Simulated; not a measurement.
The system is FeO (Wuestite).

```
CELL_PARAMETERS angstrom
1.51882 0.87689 2.51958
-1.51882 0.87689 2.51958
0.00000 -1.75378 2.51958
ATOMIC_POSITIONS crystal
Fe 0.00000 0.00000 0.00000
O 0.50000 0.50000 0.50000
```

Base run:

| Property | Result |
| --- | --- |
| Program | unnamed code |
| Functional | PBEsol |
| Potentials or basis | built-in PAW |
| Cutoff | 420 eV (not typed: the program's choice for these potentials) |
| k mesh | 11 × 11 × 11 |
| Occupations | fermi-dirac, width 0.05 eV |
| Spin | no spin polarisation |

Its results: band gap on the k mesh none (metal or under the smearing width); pressure -34.3 GPa.

Q: The run is repeated on the same cell with these changes: spin from no spin polarisation to collinear spin, ferromagnetic start. What comes out?

A: Band gap on the k mesh none (metal or under the smearing width); pressure -9.4 GPa; net moment 4.00 μB per cell; site moments Fe +3.44; O +0.32 μB.

Caveats: semilocal functionals often make such compounds metallic where correlation or magnetic order opens a gap, which also shifts bond lengths; the PAW data sets come from PBE, with cores solved anew for the run's functional, which leaves a small shift of forces and pressure; the pressure on the cell as given is tens of GPa (some runs); a cell with one magnetic atom can't hold antiferromagnetic order, which such compounds often take (some runs).

Of two timed runs behind this (PBEsol single point; inputs of 2 atoms), the shorter took 1.5 s of wall time and the longer 4.2 s, on 2 threads of AMD EPYC 7R43 (Zen 3). Launch command: `dft run input.yaml --threads 2 --pin off --max-ram 5632MiB --backend cpu --events-out ev --progress --plain --runs-dir out`. The hosts were shared, so the times are rough. The program was a development build.
